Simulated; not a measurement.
**ScPt3 (AuCu3-type structure)**

**What was measured.** A cell as deposited of cubic ScPt3 (space group Pm-3m), temperature not stated, from the Crystallography Open Database (1967), has a = 3.954 Å and 15.45 Å³/atom.

Level of theory: DFT, PBE, scalar-relativistic, no spin polarisation; plane waves to 420 eV with PAW datasets, 8×8×8 k-mesh, Gaussian smearing of 0.05 eV; PAW files: the program's generated set soft_2.

```cif
data_structure
_symmetry_space_group_name_H-M 'Pm-3m'
_symmetry_Int_Tables_number 221
_cell_length_a 4.0064
_cell_length_b 4.0064
_cell_length_c 4.0064
_cell_angle_alpha 90.000
_cell_angle_beta 90.000
_cell_angle_gamma 90.000
_cell_volume 64.31
loop_
_atom_site_label
_atom_site_type_symbol
_atom_site_symmetry_multiplicity
_atom_site_Wyckoff_symbol
_atom_site_fract_x
_atom_site_fract_y
_atom_site_fract_z
_atom_site_occupancy
Sc1 Sc 1 a 0.00000 0.00000 0.00000 1
Pt1 Pt 3 c 0.00000 0.50000 0.50000 1
```

The start was a prototype's sites filled with these elements; the Crystallography Open Database holds the compound in this structure.

The cell above was scaled in volume, its shape and atoms being fixed by the lattice's symmetry. Energies are counted from the cell above.

Cell and atoms are those of this level's equilibrium.

```json
{"V (Å³/atom)": "15.193", "ΔE (meV/atom)": "33.16", "P from the stress (GPa)": "12.77"}
{"V (Å³/atom)": "15.434", "ΔE (meV/atom)": "17.00", "P from the stress (GPa)": "8.84"}
{"V (Å³/atom)": "15.756", "ΔE (meV/atom)": "4.09", "P from the stress (GPa)": "4.15"}
{"V (Å³/atom)": "16.077", "ΔE (meV/atom)": "0.00", "P from the stress (GPa)": "-0.01"}
{"V (Å³/atom)": "16.399", "ΔE (meV/atom)": "3.75", "P from the stress (GPa)": "-3.71"}
{"V (Å³/atom)": "16.720", "ΔE (meV/atom)": "14.49", "P from the stress (GPa)": "-7.00"}
{"V (Å³/atom)": "17.202", "ΔE (meV/atom)": "42.09", "P from the stress (GPa)": "-11.25"}
{"V (Å³/atom)": "17.685", "ΔE (meV/atom)": "81.42", "P from the stress (GPa)": "-14.79"}
```

Q: Do the energies and the pressures agree? Compare −ΔE/ΔV between neighbouring points (1 meV/Å³ = 0.1602 GPa) with the mean of their pressures.

A: 
| interval (Å³/atom) | −ΔE/ΔV (GPa) | mean P (GPa) |
| --- | --- | --- |
| 15.19 to 15.43 | 10.7 | 10.8 |
| 15.43 to 15.76 | 6.4 | 6.5 |
| 15.76 to 16.08 | 2.0 | 2.1 |
| 16.08 to 16.40 | -1.9 | -1.9 |
| 16.40 to 16.72 | -5.4 | -5.4 |
| 16.72 to 17.20 | -9.2 | -9.1 |
| 17.20 to 17.68 | -13.1 | -13.0 |
They differ by 0.07 GPa at most.

Q: What do the two routes give for V0, B0 and B0′?

A: A third-order Birch–Murnaghan fit of the energies: V0 = 16.08 Å³/atom, B0 = 195 GPa, B0′ = 4.8. A polynomial of P in ln V, with B = −dP/d ln V at P = 0: V0 = 16.08 Å³/atom, B0 = 196 GPa, B0′ = 5.0.

B0·V0 = 195.5 GPa × 16.08 Å³ = 19.62 eV/atom sets the scale: near the minimum ΔE ≈ ½ B0 V0 x², with x = V/V0 − 1, and a pressure of 2.0 GPa squeezes the volume by about 1 %. At the ends of the curve: x = −5.5 % predicts 29.7 meV/atom and the run gives 33.2; x = +10.0 % predicts 98.0 meV/atom and the run gives 81.4. The lopsidedness is anharmonic: atoms resist being pushed together more than being pulled apart.

**Against experiment.** PBE gives 4.006 Å and 16.08 Å³/atom, +4.0 % in volume (+1.3 % in length) from the database's cell. PBE usually overestimates volumes by a few per cent. Spin–orbit coupling, left out, also moves the volume of such heavy elements' compounds.

No spin–orbit coupling, a notable omission for heavy elements. The run is a metal.

Time and hardware: 8 of the runs behind this (PBE single point; inputs of 4 atoms) needed 2.1 to 22 s of wall time each (median 2.1 s), on 2 threads of Arm Neoverse V1. Launch command: `dft run input.yaml --threads 2 --pin off --max-ram 2662MiB --backend cpu --events-out ev --progress --plain --runs-dir out`. The hosts were shared with other jobs. The program was a development build.
